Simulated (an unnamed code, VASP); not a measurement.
# RbCl in VASP and in the unnamed code

```xyz
2
Lattice="3.9360 0.0000 0.0000 0.0000 3.9557 0.0000 0.0000 0.0000 3.9360" Properties=species:S:1:pos:R:3 pbc="T T T"
Rb    0.0000    0.0000    0.0000
Cl    1.9680    1.9778    1.9680
```

Change from the starting cell: strain +0.0050 x Voigt [0, 1, 0, 0, 0, 0], atoms carried along.

Alike in both runs: task single point; functional r2SCAN; k mesh 6 × 6 × 6; occupations gaussian, width 0.05 eV; no spin polarisation.

|  | VASP | unnamed code |
| --- | --- | --- |
| version | VASP 6.6.1 | unnamed code |
| potentials or method | VASP PAW PBE potentials, release 64 (Rb_sv, Cl) | scalar-relativistic, plane waves, PAW |
| plane-wave cutoff (eV) | 520 | 500 |
| valence electrons in the cell | 16 | 16 |

```tsv
	VASP	unnamed code	unnamed code less VASP
gap on the k mesh at the Fermi level (eV)	5.72	5.72	-0.004
least direct gap on the mesh (eV)	5.81	5.81	-0.005
pressure (GPa)	-0.2	-0.2	0.00
largest component of the traceless stress (GPa)	0.12	0.12	0.000
```

Caveats: the PAW data sets were made with another functional, which shifts forces and pressure a little (VASP). A k mesh can miss the band edges.

Run times:

|  | VASP | unnamed code |
| --- | --- | --- |
| wall time | not given | 5.5 s |
| run on | 1 core | 1 thread |
| processor | AMD EPYC 9R45 (Zen 5) | not recorded |
| launch command | `mpirun -np 1 vasp_std > vasp.out` | `dft run input.yaml --threads 1 --pin off --max-ram 1228MiB --backend cpu --events-out ev --progress --plain --runs-dir out` |

Each time is that of a single run on a host shared with other jobs, which can slow it. A time includes anything else that the run computed. The unnamed code was a development build. These times show the scale of the cost.
